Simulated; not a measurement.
The following input was run with an electronic-structure code.

```yaml
crystal:
  lattice:
    - [3.0249853647, 0.0, 0.0]
    - [0.0, 4.2779753288, 0.0]
    - [0.0, 0.0, 9.0749560942]
  atoms:
    - { symbol: "N", position: [0.0, 0.0, 0.0] }
    - { symbol: "N", position: [0.5, 0.5, 0.1666666667] }
    - { symbol: Nb, position: [0.0, 0.5, 0.0] }
    - { symbol: Nb, position: [0.5, 0.0, 0.1666666667] }
    - { symbol: "N", position: [1.0, 0.0, 0.3333333333] }
    - { symbol: "N", position: [0.5, 0.5, 0.5] }
    - { symbol: Nb, position: [1.0, 0.5, 0.3333333333] }
    - { symbol: Nb, position: [0.5, 0.0, 0.5] }
    - { symbol: "N", position: [1.0, 0.0, 0.6666666667] }
    - { symbol: "N", position: [0.5, 0.5, 0.8333333333] }
    - { symbol: V, position: [1.0, 0.5, 0.6666666667] }
    - { symbol: V, position: [0.5, 0.0, 0.8333333333] }
basis:
  ecutwfc: 420
kpoints:
  mp_grid: { grid: [12, 8, 4] }
hamiltonian:
  xc: pbesol
scf:
  occupations: { method: gaussian, width: 0.1 }
output:
  forces: true
  stress: true
  eigenvalues: true
  populations: true
  write_density: true
  write_potential: true
  elf: true
  volumetric_format: npy
relax:
  adjacent_minimum: "off"
  f_tol: 0.01
  max_steps: 45
  cell: { stress_tol: 0.05 }
```

Run as
```bash
dft run input.yaml --threads 2 --pin off --max-ram 5120MiB --backend cpu --events-out ev --progress --plain --runs-dir out
```

Theory: DFT PBEsol, scalar-relativistic, plane waves, PAW.

Part of what the program printed, abridged:

```
Pseudopotentials: kind: paw
Pseudopotential: N, paw, valence charge 5, recommended cutoff 420 eV (normal)
Pseudopotential: Nb, paw, valence charge 13, recommended cutoff 420 eV (normal)
Pseudopotential: V, paw, valence charge 13, recommended cutoff 420 eV (normal)
Functional definition: PBEsol
Crystal: 12 atoms, lattice volume = 117.437 Å³
Basis set: ecut = 420 eV, 2295 PW (Γ), exchange–correlation on 48×60×128 points (8 copies of the dense FFT grid, shifted against one another)
Bands: 66, of which v1, the nominal top of the filled ones, is band 54 counted from 1 (53 counted from 0)
Symmetry: 8 space group operations
Space group: Pmmn (ITA 59), of the structure as read, at distance tolerance 4.9e-5 Å
k-points: 105 of 384
Initial density: superposition of atomic densities (neutral atoms: chi_scale 0, normalization atom), corrected by the library's trained network
Initial wavefunctions: pseudopotential atomic-orbital guess
Functional: x = pbesol(κ = 0.804, μ = 0.12345679), c = pbesol(β = 0.046)
SCF iter   1: F=—  HF=-26036.477942 eV  |F-HF|=—  |Δ(HF+E_count)|=         —  Δρ=1.25e-2  dr2=1.79e-1  ethr=1.77e-3  ⟨swp⟩=4.4  Hψ=23634  notcnv=0
SCF iter   2: F=—  HF=-26036.441710 eV  |F-HF|=—  |Δ(HF+E_count)|=   3.62e-2  Δρ=4.88e-3  dr2=3.19e-2  ethr=1.66e-4  ⟨swp⟩=2.3  Hψ=9632  notcnv=0  defer=5
SCF iter   3: F=—  HF=-26036.435250 eV  |F-HF|=—  |Δ(HF+E_count)|=   6.46e-3  Δρ=1.07e-3  dr2=1.24e-3  ethr=2.96e-5  ⟨swp⟩=2.0  Hψ=9509  notcnv=0  defer=5
SCF iter   4: F=—  HF=-26036.435043 eV  |F-HF|=—  |Δ(HF+E_count)|=   2.07e-4  Δρ=2.31e-4  dr2=1.08e-4  ethr=1.15e-6  ⟨swp⟩=2.4  Hψ=9758  notcnv=0  defer=5
SCF iter   5: F=—  HF=-26036.435030 eV  |F-HF|=—  |Δ(HF+E_count)|=   1.34e-5  Δρ=5.91e-5  dr2=6.55e-6  ethr=9.98e-8  ⟨swp⟩=2.3  Hψ=8263  notcnv=0  defer=5
SCF iter   6: F=—  HF=-26036.435154 eV  |F-HF|=—  |Δ(HF+E_count)|=   1.24e-4  Δρ=1.91e-5  dr2=9.97e-7  ethr=6.07e-9  ⟨swp⟩=2.1  Hψ=9583  notcnv=0  defer=9
SCF iter   7: F=—  HF=-26036.435154 eV  |F-HF|=—  |Δ(HF+E_count)|=   6.77e-8  Δρ=7.44e-6  dr2=1.46e-7  ethr=9.23e-10  ⟨swp⟩=1.8  Hψ=6777  notcnv=0  defer=14
SCF iter   8: F=-26036.435154 eV  HF=-26036.435154 eV  |F-HF|=2.36e-8  |Δ(HF+E_count)|=   1.23e-8  Δρ=2.59e-6  dr2=2.46e-8  ethr=9.26e-11  ⟨swp⟩=12.3  Hψ=39937  notcnv=0
SCF 1 converged in 8 iterations: F = -26036.435154 eV  dr2 = 2.46e-8
relax step   1: F+E_penalty+E_count = -26036.43515365 eV  Δ(F+E_penalty+E_count) = +0.000e0 eV  max|allowed force component| = 1.407e0 eV/Å  Δτ_max = 0.0000 Å  P = +5.448 GPa  Ω = 117.437 Å³  (8 SCF iters, dr2 threshold 1.00e-7 eV, accepted)
Crystal: 12 atoms, lattice volume = 119.475 Å³
Basis set: ecut = 420 eV, 2339 PW (Γ), exchange–correlation on 48×60×128 points (8 copies of the dense FFT grid, shifted against one another)
Initial density: handed on by an earlier stage of this run
Initial wavefunctions: those handed on with the density
SCF iter   1: F=—  HF=-26036.852635 eV  |F-HF|=—  |Δ(HF+E_count)|=         —  Δρ=1.36e-2  dr2=6.44e-1  ethr=5.99e-4  ⟨swp⟩=1.0  Hψ=32086  notcnv=0
SCF iter   2: F=—  HF=-26036.826696 eV  |F-HF|=—  |Δ(HF+E_count)|=   2.59e-2  Δρ=6.69e-3  dr2=2.07e-1  ethr=5.97e-4  ⟨swp⟩=1.0  Hψ=6930  notcnv=0
SCF iter   3: F=—  HF=-26036.816005 eV  |F-HF|=—  |Δ(HF+E_count)|=   1.07e-2  Δρ=1.40e-3  dr2=1.09e-2  ethr=1.91e-4  ⟨swp⟩=1.0  Hψ=6932  notcnv=0
SCF iter   4: F=—  HF=-26036.815157 eV  |F-HF|=—  |Δ(HF+E_count)|=   8.48e-4  Δρ=4.97e-4  dr2=5.48e-4  ethr=1.01e-5  ⟨swp⟩=2.0  Hψ=8017  notcnv=0  defer=1
SCF iter   5: F=—  HF=-26036.815161 eV  |F-HF|=—  |Δ(HF+E_count)|=   3.98e-6  Δρ=1.22e-4  dr2=4.72e-5  ethr=5.07e-7  ⟨swp⟩=2.1  Hψ=9368  notcnv=0  defer=1
SCF iter   6: F=—  HF=-26036.815154 eV  |F-HF|=—  |Δ(HF+E_count)|=   7.35e-6  Δρ=4.61e-5  dr2=1.04e-5  ethr=4.37e-8  ⟨swp⟩=2.2  Hψ=9567  notcnv=0  defer=1
SCF iter   7: F=-26036.815153 eV  HF=-26036.815153 eV  |F-HF|=1.12e-7  |Δ(HF+E_count)|=   7.60e-7  Δρ=1.34e-5  dr2=1.65e-7  ethr=1.11e-9  ⟨swp⟩=9.8  Hψ=47057  notcnv=0
the search or the solves at the SCF's close seem to have found levels that the self-consistency loop had missed (the run counts 1). By its estimate they hold under 1e-12 electrons; where the run keeps them, the occupations were computed again with them
SCF 2 converged in 7 iterations: F = -26036.815153 eV  dr2 = 1.65e-7
relax step   2: F+E_penalty+E_count = -26036.81515283 eV  Δ(F+E_penalty+E_count) = -3.800e-1 eV  max|allowed force component| = 5.316e-1 eV/Å  Δτ_max = 0.0791 Å  P = -2.546 GPa  Ω = 119.475 Å³  energy of the carried Pulay correction = -6.136e-3 eV  (7 SCF iters, dr2 threshold 1.20e-6 eV, accepted)
Crystal: 12 atoms, lattice volume = 117.413 Å³
Basis set: ecut = 420 eV, 2287 PW (Γ), exchange–correlation on 48×60×128 points (8 copies of the dense FFT grid, shifted against one another)
SCF iter   1: F=—  HF=-26036.900344 eV  |F-HF|=—  |Δ(HF+E_count)|=         —  Δρ=1.03e-2  dr2=9.33e-2  ethr=8.13e-5  ⟨swp⟩=1.1  Hψ=33689  notcnv=0
SCF iter   2: F=—  HF=-26036.887403 eV  |F-HF|=—  |Δ(HF+E_count)|=   1.29e-2  Δρ=4.82e-3  dr2=1.96e-2  ethr=8.13e-5  ⟨swp⟩=2.0  Hψ=7661  notcnv=0
SCF iter   3: F=—  HF=-26036.883627 eV  |F-HF|=—  |Δ(HF+E_count)|=   3.78e-3  Δρ=1.06e-3  dr2=2.36e-3  ethr=1.82e-5  ⟨swp⟩=2.0  Hψ=8494  notcnv=0
SCF iter   4: F=—  HF=-26036.883338 eV  |F-HF|=—  |Δ(HF+E_count)|=   2.89e-4  Δρ=2.49e-4  dr2=1.60e-4  ethr=2.19e-6  ⟨swp⟩=2.2  Hψ=8852  notcnv=0
SCF iter   5: F=—  HF=-26036.883454 eV  |F-HF|=—  |Δ(HF+E_count)|=   1.17e-4  Δρ=5.43e-5  dr2=6.78e-6  ethr=1.48e-7  ⟨swp⟩=2.3  Hψ=9185  notcnv=0
SCF iter   6: F=-26036.883453 eV  HF=-26036.883454 eV  |F-HF|=7.38e-7  |Δ(HF+E_count)|=   6.45e-7  Δρ=1.87e-5  dr2=8.53e-7  ethr=1.11e-9  ⟨swp⟩=11.5  Hψ=48106  notcnv=0
SCF 3 converged in 6 iterations: F = -26036.883453 eV  dr2 = 8.53e-7
relax step   3: F+E_penalty+E_count = -26036.88345311 eV  Δ(F+E_penalty+E_count) = -6.830e-2 eV  max|allowed force component| = 2.429e-1 eV/Å  Δτ_max = 0.0643 Å  P = +2.799 GPa  Ω = 117.413 Å³  energy of the carried Pulay correction = +7.239e-5 eV  (6 SCF iters, dr2 threshold 1.20e-6 eV, accepted)
Crystal: 12 atoms, lattice volume = 118.467 Å³
Basis set: ecut = 420 eV, 2299 PW (Γ), exchange–correlation on 48×60×128 points (8 copies of the dense FFT grid, shifted against one another)
SCF iter   1: F=—  HF=-26036.899215 eV  |F-HF|=—  |Δ(HF+E_count)|=         —  Δρ=3.44e-3  dr2=1.25e-2  ethr=1.24e-5  ⟨swp⟩=2.3  Hψ=28291  notcnv=0
SCF iter   2: F=—  HF=-26036.897646 eV  |F-HF|=—  |Δ(HF+E_count)|=   1.57e-3  Δρ=1.50e-3  dr2=2.07e-3  ethr=1.16e-5  ⟨swp⟩=2.0  Hψ=7452  notcnv=0
SCF iter   3: F=—  HF=-26036.897253 eV  |F-HF|=—  |Δ(HF+E_count)|=   3.93e-4  Δρ=3.55e-4  dr2=1.49e-4  ethr=1.92e-6  ⟨swp⟩=2.0  Hψ=8346  notcnv=0
SCF iter   4: F=—  HF=-26036.897333 eV  |F-HF|=—  |Δ(HF+E_count)|=   8.00e-5  Δρ=9.30e-5  dr2=1.29e-5  ethr=1.38e-7  ⟨swp⟩=2.0  Hψ=9268  notcnv=0
SCF iter   5: F=-26036.897331 eV  HF=-26036.897331 eV  |F-HF|=2.29e-7  |Δ(HF+E_count)|=   1.86e-6  Δρ=1.56e-5  dr2=3.46e-7  ethr=1.19e-8  ⟨swp⟩=2.1  Hψ=9240  notcnv=0
   ...
SCF iter   1: F=—  HF=-26036.965706 eV  |F-HF|=—  |Δ(HF+E_count)|=         —  Δρ=2.37e-4  dr2=2.72e-4  ethr=2.53e-7  ⟨swp⟩=1.1  Hψ=24846  notcnv=0
SCF iter   2: F=—  HF=-26036.965703 eV  |F-HF|=—  |Δ(HF+E_count)|=   2.66e-6  Δρ=1.14e-4  dr2=8.48e-5  ethr=2.52e-7  ⟨swp⟩=1.0  Hψ=6930  notcnv=0
SCF iter   3: F=—  HF=-26036.965803 eV  |F-HF|=—  |Δ(HF+E_count)|=   9.98e-5  Δρ=1.83e-5  dr2=3.12e-6  ethr=7.86e-8  ⟨swp⟩=1.0  Hψ=6930  notcnv=0
SCF iter   4: F=—  HF=-26036.965799 eV  |F-HF|=—  |Δ(HF+E_count)|=   4.13e-6  Δρ=8.31e-6  dr2=1.84e-7  ethr=2.89e-9  ⟨swp⟩=1.2  Hψ=6983  notcnv=0
SCF iter   5: F=-26036.965799 eV  HF=-26036.965799 eV  |F-HF|=1.11e-8  |Δ(HF+E_count)|=   3.15e-8  Δρ=2.56e-6  dr2=1.37e-8  ethr=1.70e-10  ⟨swp⟩=2.0  Hψ=9004  notcnv=0
SCF iter   6: F=-26036.965799 eV  HF=-26036.965799 eV  |F-HF|=2.03e-9  |Δ(HF+E_count)|=   2.17e-9  Δρ=7.77e-7  dr2=2.31e-9  ethr=1.27e-11  ⟨swp⟩=5.2  Hψ=36902  notcnv=0
SCF 16 converged in 6 iterations: F = -26036.965799 eV  dr2 = 2.31e-9
relax step  16: F+E_penalty+E_count = -26036.96579902 eV  Δ(F+E_penalty+E_count) = -1.215e-5 eV  max|allowed force component| = 5.304e-3 eV/Å  Δτ_max = 0.0005 Å  P = +0.004 GPa  Ω = 118.580 Å³  energy of the carried Pulay correction = -3.455e-3 eV  (6 SCF iters, dr2 threshold 2.80e-8 eV, accepted)
Initial wavefunctions: pseudopotential atomic-orbital guess (no wavefunctions were taken with the density)
SCF iter   1: F=—  HF=-26036.970608 eV  |F-HF|=—  |Δ(HF+E_count)|=         —  Δρ=1.57e-4  dr2=2.91e-6  ethr=6.33e-7  ⟨swp⟩=3.0  Hψ=39860  notcnv=0
SCF iter   2: F=—  HF=-26036.970719 eV  |F-HF|=—  |Δ(HF+E_count)|=   1.11e-4  Δρ=8.21e-5  dr2=6.99e-7  ethr=2.69e-9  ⟨swp⟩=2.0  Hψ=11438  notcnv=0
SCF iter   3: F=—  HF=-26036.970722 eV  |F-HF|=—  |Δ(HF+E_count)|=   2.60e-6  Δρ=7.39e-6  dr2=9.77e-9  ethr=6.47e-10  ⟨swp⟩=2.0  Hψ=9604  notcnv=0
SCF iter   4: F=—  HF=-26036.970722 eV  |F-HF|=—  |Δ(HF+E_count)|=   1.89e-8  Δρ=8.29e-7  dr2=3.53e-10  ethr=9.05e-12  ⟨swp⟩=2.0  Hψ=9972  notcnv=0
SCF iter   5: F=-26036.970722 eV  HF=-26036.970722 eV  |F-HF|=2.55e-11  |Δ(HF+E_count)|=  1.09e-10  Δρ=2.35e-7  dr2=6.18e-11  ethr=1.00e-12  ⟨swp⟩=1.0  Hψ=6931  notcnv=0
SCF iter   6: F=-26036.970722 eV  HF=-26036.970722 eV  |F-HF|=3.64e-12  |Δ(HF+E_count)|=  3.64e-12  Δρ=5.15e-8  dr2=2.87e-12  ethr=1.00e-12  ⟨swp⟩=4.8  Hψ=29127  notcnv=0
SCF 17 converged in 6 iterations: F = -26036.970722 eV  dr2 = 2.87e-12
Crystal: 12 atoms, lattice volume = 118.620 Å³
SCF iter   1: F=—  HF=-26036.970593 eV  |F-HF|=—  |Δ(HF+E_count)|=         —  Δρ=3.75e-4  dr2=6.29e-4  ethr=5.84e-7  ⟨swp⟩=2.7  Hψ=29691  notcnv=0
SCF iter   2: F=—  HF=-26036.970581 eV  |F-HF|=—  |Δ(HF+E_count)|=   1.23e-5  Δρ=1.76e-4  dr2=1.84e-4  ethr=5.82e-7  ⟨swp⟩=1.0  Hψ=6930  notcnv=0
SCF iter   3: F=—  HF=-26036.970573 eV  |F-HF|=—  |Δ(HF+E_count)|=   7.61e-6  Δρ=4.24e-5  dr2=1.03e-5  ethr=1.70e-7  ⟨swp⟩=1.0  Hψ=6931  notcnv=0
SCF iter   4: F=—  HF=-26036.970668 eV  |F-HF|=—  |Δ(HF+E_count)|=   9.51e-5  Δρ=1.60e-5  dr2=6.64e-7  ethr=9.54e-9  ⟨swp⟩=2.0  Hψ=8580  notcnv=0
SCF iter   5: F=-26036.970668 eV  HF=-26036.970668 eV  |F-HF|=3.97e-8  |Δ(HF+E_count)|=   1.08e-7  Δρ=5.87e-6  dr2=5.22e-8  ethr=6.15e-10  ⟨swp⟩=2.0  Hψ=9829  notcnv=0
SCF iter   6: F=-26036.970668 eV  HF=-26036.970668 eV  |F-HF|=1.17e-8  |Δ(HF+E_count)|=   1.20e-8  Δρ=1.60e-6  dr2=1.30e-8  ethr=4.83e-11  ⟨swp⟩=5.6  Hψ=37502  notcnv=0
SCF 18 converged in 6 iterations: F = -26036.970668 eV  dr2 = 1.30e-8
relax step  18: F+E_penalty+E_count = -26036.97066798 eV  Δ(F+E_penalty+E_count) = +5.414e-5 eV  max|allowed force component| = 3.729e-3 eV/Å  Δτ_max = 0.0008 Å  P = -0.047 GPa  Ω = 118.620 Å³  energy of the carried Pulay correction = -1.161e-4 eV  (6 SCF iters, dr2 threshold 1.04e-7 eV, accepted)
SCF iter   1: F=—  HF=-26036.970619 eV  |F-HF|=—  |Δ(HF+E_count)|=         —  Δρ=4.26e-5  dr2=2.18e-6  ethr=2.08e-9  ⟨swp⟩=2.0  Hψ=29938  notcnv=0
SCF iter   2: F=—  HF=-26036.970722 eV  |F-HF|=—  |Δ(HF+E_count)|=   1.02e-4  Δρ=1.91e-5  dr2=4.25e-7  ethr=2.02e-9  ⟨swp⟩=2.0  Hψ=11450  notcnv=0
SCF iter   3: F=—  HF=-26036.970722 eV  |F-HF|=—  |Δ(HF+E_count)|=   9.26e-8  Δρ=4.49e-6  dr2=2.18e-8  ethr=3.93e-10  ⟨swp⟩=2.0  Hψ=9665  notcnv=0
SCF iter   4: F=-26036.970722 eV  HF=-26036.970722 eV  |F-HF|=1.81e-9  |Δ(HF+E_count)|=   6.08e-9  Δρ=1.27e-6  dr2=2.39e-9  ethr=2.02e-11  ⟨swp⟩=2.0  Hψ=9906  notcnv=0
SCF iter   5: F=-26036.970722 eV  HF=-26036.970722 eV  |F-HF|=7.64e-11  |Δ(HF+E_count)|=  4.26e-10  Δρ=3.11e-7  dr2=1.30e-10  ethr=2.22e-12  ⟨swp⟩=2.0  Hψ=9595  notcnv=0
SCF iter   6: F=-26036.970722 eV  HF=-26036.970722 eV  |F-HF|=3.64e-12  |Δ(HF+E_count)|=  1.46e-11  Δρ=7.18e-8  dr2=5.94e-12  ethr=1.00e-12  ⟨swp⟩=4.6  Hψ=29238  notcnv=0
SCF 19 converged in 6 iterations: F = -26036.970722 eV  dr2 = 5.94e-12
relax step  19: F+E_penalty+E_count = -26036.97072155 eV  Δ(F+E_penalty+E_count) = -5.357e-5 eV  max|allowed force component| = 8.160e-4 eV/Å  Δτ_max = 0.0002 Å  P = +0.002 GPa  Ω = 118.604 Å³  energy of the carried Pulay correction = -6.677e-5 eV  (6 SCF iters, accepted)
SCF iter   1: F=—  HF=-26036.970716 eV  |F-HF|=—  |Δ(HF+E_count)|=         —  Δρ=1.04e-5  dr2=1.41e-8  ethr=6.15e-7  ⟨swp⟩=3.0  Hψ=39891  notcnv=0
SCF iter   2: F=—  HF=-26036.970817 eV  |F-HF|=—  |Δ(HF+E_count)|=   1.01e-4  Δρ=5.29e-6  dr2=3.54e-9  ethr=1.30e-11  ⟨swp⟩=3.7  Hψ=17071  notcnv=0
SCF iter   3: F=—  HF=-26036.970817 eV  |F-HF|=—  |Δ(HF+E_count)|=   1.02e-8  Δρ=2.97e-6  dr2=9.80e-10  ethr=3.28e-12  ⟨swp⟩=1.1  Hψ=6948  notcnv=0
SCF iter   4: F=-26036.970817 eV  HF=-26036.970817 eV  |F-HF|=1.46e-11  |Δ(HF+E_count)|=   4.73e-9  Δρ=1.94e-7  dr2=3.00e-11  ethr=1.00e-12  ⟨swp⟩=2.5  Hψ=9684  notcnv=0
SCF iter   5: F=-26036.970817 eV  HF=-26036.970817 eV  |F-HF|=3.64e-12  |Δ(HF+E_count)|=  1.09e-11  Δρ=6.58e-8  dr2=4.21e-12  ethr=1.00e-12  ⟨swp⟩=1.0  Hψ=6930  notcnv=0
SCF iter   6: F=-26036.970817 eV  HF=-26036.970817 eV  |F-HF|=0.00e0  |Δ(HF+E_count)|=  3.64e-12  Δρ=3.34e-8  dr2=9.36e-13  ethr=1.00e-12  ⟨swp⟩=1.0  Hψ=6930  notcnv=0
SCF iter   7: F=-26036.970817 eV  HF=-26036.970817 eV  |F-HF|=0.00e0  |Δ(HF+E_count)|=    0.00e0  Δρ=1.48e-8  dr2=1.09e-13  ethr=1.00e-12  ⟨swp⟩=1.0  Hψ=6930  notcnv=0
SCF iter   8: F=-26036.970817 eV  HF=-26036.970817 eV  |F-HF|=3.64e-12  |Δ(HF+E_count)|=  3.64e-12  Δρ=6.29e-9  dr2=2.43e-14  ethr=1.00e-12  ⟨swp⟩=2.3  Hψ=18953  notcnv=0
SCF 20 converged in 8 iterations: F = -26036.970817 eV  dr2 = 2.43e-14
SCF converged after 8 iterations
Free energy (F): -26036.970817 eV
Harris-Foulkes:  -26036.970817 eV  (|F-HF|=3.64e-12)
Internal energy: -26036.935925 eV  (E = F + TS)
E sigma→0 (E₀):  -26036.953371 eV
Entropy (-TS):   -0.034892 eV (-2.908 meV/atom)
Fermi energy:    19.789459 eV
--- Per-component energies (eV) ---
  E_band       = -223.708879
  E_kinetic    = 3056.383446
  E_local      = -4934.837377  (includes V_loc(G=0)·N_el)
  E_nonlocal   = 663.222482
  E_hartree    = 1790.767250
  E_xc         = -1324.450670
  E_vxc        = -1649.979392  (∫ρ·V_xc dr)
  E_paw        = -14975.595673  (= ΣΔE_a)
  E_vpaw       = -940.033648  (= ΣTr[D̂ρ^β])
  E_aug_tail   = 0.001111  (compensation charges beyond the density's cutoff)
  E_ewald      = -10313.649281
  E_core_change = 1.222787  (= ΣΔE_core)
  E_smearing   = -0.034892  (= −TS)
--- Forces (eV/Å), atoms counted from 1 ---
  atom   1  N      0.00000000     0.00000000     0.00050416
  atom   2  N      0.00000000     0.00000000    -0.00038868
  atom   3  Nb     0.00000000     0.00000000    -0.00009058
  atom   4  Nb     0.00000000     0.00000000     0.00044373
  atom   5  N      0.00000000     0.00000000     0.00038868
  atom   6  N      0.00000000     0.00000000    -0.00050416
  atom   7  Nb     0.00000000     0.00000000    -0.00044373
  atom   8  Nb     0.00000000     0.00000000     0.00009058
  atom   9  N      0.00000000     0.00000000    -0.00034940
  atom  10  N      0.00000000     0.00000000     0.00034940
  atom  11  V      0.00000000     0.00000000     0.00081315
  atom  12  V      0.00000000     0.00000000    -0.00081315
--- Stress (GPa, compression-positive) ---
       -0.000031       0.000000       0.000000
        0.000000       0.000546       0.000000
        0.000000       0.000000       0.006926
  P = ⅓ Tr σ = 0.0025 GPa (0.025 kbar)
--- Band table (eV; the first three rows and the last of 105) ---
  k-point 0: bands = ["-45.2151", "-45.1467", "-36.0957", "-36.0538", "-35.9116", "-35.8886", "-19.2905", "-19.2330", "-19.2022", "-19.1794", "-19.0543", "-18.9761", "-12.6908", "-12.5291", "-12.4619", "-12.4077", "-12.3310", "-12.0468", "-12.0308", "-11.9728", "-11.9283", "-11.7912", "-11.7366", "-11.6998", "2.3191", "3.3413", "3.5477", "3.6321", "4.1828", "4.3191", "12.3773", "12.5689", "13.0849", "13.0961", "13.2087", "13.6427", "13.9337", "13.9496", "13.9843", "14.4580", "14.6920", "15.2750", "15.6851", "15.6991", "15.7821", "16.2721", "16.8643", "17.0032", "17.0686", "18.1643", "18.1842", "18.2356", "18.9675", "18.9689", "19.1993", "19.2242", "19.5559", "19.6744", "19.7687", "19.7966",  ...
  k-point 1: bands = ["-45.2151", "-45.1467", "-36.0958", "-36.0537", "-35.9116", "-35.8886", "-19.2905", "-19.2330", "-19.2022", "-19.1794", "-19.0543", "-18.9761", "-12.6910", "-12.5287", "-12.4630", "-12.4055", "-12.3284", "-12.0470", "-12.0347", "-11.9725", "-11.9286", "-11.7909", "-11.7367", "-11.6997", "2.4164", "3.1250", "3.3975", "3.9018", "4.0979", "4.4203", "12.0015", "12.4508", "13.1411", "13.1903", "13.4926", "13.6737", "14.0159", "14.0702", "14.0802", "14.6925", "14.7760", "15.0686", "15.5254", "15.9623", "16.0104", "16.2461", "16.3095", "16.6315", "16.7750", "17.9031", "18.2781", "18.3962", "18.7713", "18.7750", "19.2730", "19.4321", "19.6141", "19.8894", "19.9627", "20.3255",  ...
  k-point 2: bands = ["-45.2151", "-45.1467", "-36.0959", "-36.0535", "-35.9117", "-35.8885", "-19.2905", "-19.2330", "-19.2022", "-19.1794", "-19.0543", "-18.9761", "-12.6912", "-12.5284", "-12.4639", "-12.4038", "-12.3254", "-12.0472", "-12.0388", "-11.9722", "-11.9289", "-11.7907", "-11.7368", "-11.6997", "2.6360", "2.7733", "3.4820", "3.7941", "4.2533", "4.4369", "11.8461", "12.1986", "13.2381", "13.3286", "13.5637", "13.8432", "13.9385", "14.1080", "14.1528", "15.1808", "15.2222", "15.2616", "15.2865", "15.4661", "15.8180", "15.9661", "16.2756", "16.4195", "17.0337", "17.0784", "18.3438", "18.6222", "18.6938", "18.9700", "19.1294", "19.4680", "19.5784", "19.8859", "20.0679", "20.4578",  ...
  k-point 104: bands = ["-45.1628", "-45.1628", "-35.9314", "-35.9314", "-35.9064", "-35.9064", "-19.4043", "-19.4043", "-19.1811", "-19.1811", "-19.0411", "-19.0411", "-12.9076", "-12.9076", "-12.7272", "-12.7272", "-12.2561", "-12.2561", "-12.0686", "-12.0686", "-12.0428", "-12.0428", "-11.9055", "-11.9055", "3.9744", "3.9744", "4.5921", "4.5921", "5.0214", "5.0214", "11.2746", "11.2746", "11.4793", "11.4793", "12.8597", "12.8597", "13.2675", "13.2675", "13.3826", "13.3826", "13.8255", "13.8255", "13.8544", "13.8544", "14.0894", "14.0894", "14.1714", "14.1714", "19.8045", "19.8045", "20.0267", "20.0267", "20.3835", "20.3835", "20.4143", "20.4143", "20.6978", "20.6978", "21.0172", "21.0172" ...
--- Relaxed structure (18 steps of the walk, 16 accepted, 2 SCFs on fresh bases) ---
  F+E_penalty+E_count = -26036.97081667 eV   max|allowed force component| = 8.132e-4 eV/Å   (the final SCF, on the basis selected at the relaxed cell)
  cell:  # Å, volume = 118.6038 Å³
    - [3.00235289, 0.0, 0.0]
    - [0.0, 4.25387455, 0.0]
    - [0.0, 0.0, 9.28650497]
  atoms:
    - { symbol: N, position: [0.0, 0.0, -0.02397990] }
    - { symbol: N, position: [0.5, 0.49999999, 0.17432881] }
    - { symbol: Nb, position: [0.0, 0.49999999, 0.00119908] }
    - { symbol: Nb, position: [0.5, 0.0, 0.14906331] }
    - { symbol: N, position: [1.0, 0.0, 0.32567118] }
    - { symbol: N, position: [0.5, 0.49999999, 0.52397990] }
    - { symbol: Nb, position: [1.0, 0.49999999, 0.35093668] }
    - { symbol: Nb, position: [0.5, 0.0, 0.49880091] }
    - { symbol: N, position: [1.0, 0.0, 0.66828819] }
    - { symbol: N, position: [0.5, 0.49999999, 0.83171180] }
    - { symbol: V, position: [1.0, 0.49999999, 0.68959001] }
    - { symbol: V, position: [0.5, 0.0, 0.81040998] }
--- Löwdin populations: 12 sites ---
  site symbol q [e]
     0      N      5.6700
     1      N      5.6023
     2     Nb     12.3452
     3     Nb     12.3441
     4      N      5.6023
     5      N      5.6700
     6     Nb     12.3441
     7     Nb     12.3452
     8      N      5.7008
     9      N      5.7008
    10      V     12.1215
    11      V     12.1215
  spilling = 0.003999 (of n_electrons = 108.000000)
```

The relaxation met its thresholds.

It took 4.8 min on 2 threads of Intel(R) Xeon(R) 6975P-C (Granite Rapids), with other jobs on the host, peak memory 0.93 GiB.